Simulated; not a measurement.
The system is BaAs2Pd2.

```
Ba Pd As
1.0
     4.37614    0.00000    0.00000
     0.00000    4.37614    0.00000
     0.00000    0.00000    5.78548
Ba Pd As
1 2 2
Cartesian
  0.0000 0.0000 0.0000
  0.0000 2.1881 2.8927
  2.1881 0.0000 2.8927
  2.1881 2.1881 1.5927
  2.1881 2.1881 4.1928
```

The cell is a database's computed one.

* Program: an electronic-structure code
* Task: relaxation of cell and atoms
* Functional: RPBE
* Dispersion: D3(BJ)
* Potentials or basis: built-in PAW
* Cutoff: 420 eV (not typed: the program's choice for these potentials)
* k mesh: 6 × 6 × 5
* Occupations: fermi-dirac, width 0.05 eV
* Spin: no spin polarisation

At the start: volume 22.16 Å³/atom.

Where does the relaxation end?

It ends after 7 steps and the volume is 16.98 Å³/atom (-23.4 %); space group P4/mmm (No. 123, to 0.05 Å).

Step by step:
| step | energy change (eV) | largest force (eV/Å) | volume (Å³) |
| --- | --- | --- | --- |
| 1 | 0.0000 | 0.7264 | 110.80 |
| 2 | -1.6681 | 1.2384 | 96.29 |
| 3 | -2.4155 | 0.2413 | 85.26 |
| 4 | -2.4289 | 0.0678 | 85.00 |
| 5 | -2.4291 | 0.0350 | 84.94 |
| 6 | -2.4292 | 0.0007 | 84.92 |
| 7 | -2.4217 | 0.0017 | 84.92 |

Final structure:
```yaml
crystal:
  lattice:
    - [4.06286, 0.00000, 0.00000]
    - [0.00000, 4.06286, 0.00000]
    - [0.00000, 0.00000, 5.14477]
  atoms:
    - { symbol: Ba, position: [0.00000, 0.00000, 0.00000] }
    - { symbol: Pd, position: [0.00000, 0.50000, 0.50000] }
    - { symbol: Pd, position: [0.50000, 0.00000, 0.50000] }
    - { symbol: As, position: [0.50000, 0.50000, 0.23173] }
    - { symbol: As, position: [0.50000, 0.50000, 0.76827] }
```

Caveat: the volume moved by over 15 %; the plane-wave basis is chosen anew once the cell has moved, so the energies of steps on either side of that aren't comparable; pairwise dispersion overbinds metals, which lowers pressure and volume; the PAW data sets come from PBE, with cores solved anew for the run's functional, which leaves a small shift of forces and pressure.

Time and hardware: the RPBE+D3(BJ) cell relaxation behind this (5 atoms in its input) took 40 s on 2 threads of Intel Xeon Platinum 8259CL (Skylake/Cascade Lake), with a peak memory of 0.56 GiB. The command was `dft run input.yaml --threads 2 --pin off --max-ram 5632MiB --backend cpu --events-out ev --progress --plain --runs-dir out`. The host was shared, so the time is rough. The program was a development build.
